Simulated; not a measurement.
Runs of the program on CuO. The structure is tetragonal, space group P4/mmm (No. 123). Conventional cell: a = 4.161 Å, b = 4.161 Å, c = 3.888 Å, α = 90.00°, β = 90.00°, γ = 90.00°. Around Cu (site symmetry mmm) lie 4 O at 1.94 to 2.08 Å. Cu (site symmetry 4/mmm) is surrounded by 6 O at 1.94 to 2.08 Å. O (site symmetry 4/mmm) has 6 Cu at 1.94 to 2.08 Å as nearest neighbours. O (site symmetry mmm) has 4 Cu at 1.94 to 2.08 Å as nearest neighbours. Measurements of this composition are mostly on another form, of space group No. 15.

| task | level | U | cell | cutoff (eV) | hubbard projectors | double counting | points for each segment of the path | gap on the mesh (eV) | pressure (GPa) | relaxed volume (Å³/atom) |
| --- | --- | --- | --- | --- | --- | --- | --- | --- | --- | --- |
| relaxation of cell and atoms | RPBE | - | relaxed | 420 | - | - | - | none | 0.0 | 12.05 |
| relaxation of cell and atoms | r2SCAN+U | Cu d U = 4.5 eV | relaxed | 500 | ortho-atomic (the default) | fll (the default) | - | none | 0.0 | (b) |
| single point | PBE | - | as given | 600 | - | - | - | none | 1.8 | - |
| relaxation of cell and atoms | LDA | - | relaxed | 420 | - | - | - | none | 0.0 | (a) |
| band structure | PBE+U | Cu d U = 5.3 eV | as given | 420 | ortho-atomic (the default) | fll (the default) | 14 | none | 4.9 | - |

Alike in all rows: potentials or basis built-in PAW; no spin polarisation; k mesh 7 × 7 × 7; smearing fermi-dirac 0.05 eV.

Q: Estimate the missing entries.

A: (a) 10.37; (b) 10.98.

Caveats: an odd number of electrons without spin polarisation forces a metal; a magnetic or distorted state may lie lower; the run has no spin polarisation; the plane-wave basis is chosen anew once the cell has moved, so the energies of steps on either side of that aren't comparable (some runs); semilocal functionals often make such compounds metallic where correlation or magnetic order opens a gap, which also shifts bond lengths (some runs); the PAW data sets come from PBE, with cores solved anew for the run's functional, which leaves a small shift of forces and pressure (some runs); U without spin polarisation on a metal has little footing (some runs).

A gap of «none» marks a metal or a gap under the smearing width.

Wall times with 6 atoms in the input: PBE single point, 6.4 s; PBE+U band structure, 16 s; LDA cell relaxation, 32 s; RPBE cell relaxation, 41 s; r2SCAN+U cell relaxation, 52 s. They ran on 2 threads of AMD EPYC 7R13 (Zen 3). Launch command: `dft run input.yaml --threads 2 --pin off --max-ram 5632MiB --backend cpu --events-out ev --progress --plain --runs-dir out`. Each time covers all that its run computed. The hosts were shared with other jobs. The program was a development build.
